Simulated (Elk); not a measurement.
P under changes of volume

One of the cells (20.049 Å³/atom); the others are scaled copies at fixed shape and fractional positions:

```
P
1.0
     1.63668   -5.42836    0.00000
     1.63668    5.42836    0.00000
     0.00000    0.00000    4.51314
P
4
Direct
  0.90414 0.09586 0.58882
  0.09586 0.90414 0.41118
  0.59586 0.40414 0.08882
  0.40414 0.59586 0.91118
```

| Quantity | Value |
| --- | --- |
| Program | Elk 11.2.3 (patched build) |
| Functional | PBEsol |
| Potentials or basis | APW+lo converged |
| rgkmax | 10 |
| k mesh | 8 × 8 × 6 |
| Occupations | fermi-dirac, width 0.05 eV |
| Spin | no spin polarisation |

```csv
volume (Å³/atom),energy over the lowest point (meV/atom),gap on the mesh (eV),largest force (eV/Å)
19.230,?,?,?
19.639,5.22,0.04,0.685
20.049,0.51,0.02,0.493
20.458,0.00,0.01,0.321
20.867,3.27,0.04,0.182
```

**Question.** What does the run at 19.230 Å³/atom give?

**Answer.** Energy over the lowest point 14.64 meV/atom; gap on the mesh 0.05 eV; largest force 0.893 eV/Å.

Worked out: A Birch-Murnaghan fit of order 2 (a polynomial in V^(-2/3)) to the other rows has its minimum at 20.30 Å³/atom with B0 = V·E''(V) = 76 GPa at fixed shape and positions, which overstates the stiffness. It gives 14.55 meV/atom at 19.230 Å³/atom, against the run's 14.64.

Energies are extrapolated to zero smearing.

Caveats: forces at this basis size can be off by some per cent; some core charge leaks from the spheres.

A mesh can miss the band edges.

Time and hardware: 5 timed runs behind this (PBEsol equation of state; inputs of 4 atoms) took 12 to 16 min of wall time each (median 13 min), on 4 threads of Intel Xeon Platinum 8259CL (Skylake/Cascade Lake). Launch command: `OMP_NUM_THREADS=4 elk`. The hosts were shared with other jobs, which can slow a run.
